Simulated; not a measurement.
## How far is PAW off for GdMg?

```yaml
crystal:
  lattice:
    - [3.82400, -0.05736, -0.05736]
    - [-0.05736, 3.82400, -0.05736]
    - [-0.05736, -0.05736, 3.82400]
  atoms:
    - { symbol: Gd, position: [0.00000, 0.00000, 0.00000] }
    - { symbol: Mg, position: [0.50000, 0.50000, 0.50000] }
```

Atom numbers follow the list: Gd1, Mg2.

The cell comes from COD entry 1522527, which wasn't checked; take it as a given geometry. The listed cell was then made from it by scaling, straining or moving an atom.

Where the f shell is localised, expect the real compound to differ from this run without U.

The magnetic state is the one reached from the start moments; no search over orders was made, so it needn't be the ground state.

Spin–orbit coupling is left out, though it moves levels of the heavy atoms by tenths of an eV or more.

Levels of theory: DFT, PBE, PAW with the program's default frozen-core files, scalar-relativistic; DFT, PBE, all-electron PAW with datasets made for the crystal, scalar-relativistic; DFT, PBE, all-electron LAPW, scalar-relativistic.

For PAW: a Γ-centred 10×10×10 k mesh, Fermi–Dirac smearing of 0.05 eV, cutoff 420 eV, spin-polarised from start moments Gd1 7 μB. The crystal-made all-electron datasets (AE datasets) take a cutoff of 260 eV at this cell. LAPW targets a basis error of 1 meV/atom. The runs share mesh, smearing and spin set-up. Plane-wave (PAW) pressures include the program's estimate of the Pulay term.

Stress and pressure are positive in compression.

The change that made this cell: equal xy, yz and zx engineering shear strains of -3 %.

```tsv
quantity	PAW	AE datasets	LAPW
pressure (GPa)	0.44	0.43	0.43
stress yz (GPa)	1.28	1.28	1.28
stress xz (GPa)	1.28	1.28	1.28
stress xy (GPa)	1.28	1.28	1.28
moment of the cell (μB)	7.619	7.615	7.615
```

PAW's pressure differs from the LAPW value by about 0.01 GPa or less. Datasets made for the crystal and LAPW share parts of one code, so their agreement isn't an independent check.

Timing: 3 timed runs behind this (inputs of 2 atoms) took 24 to 66 s of wall time each, on one thread (processor not recorded). The program was a development build.
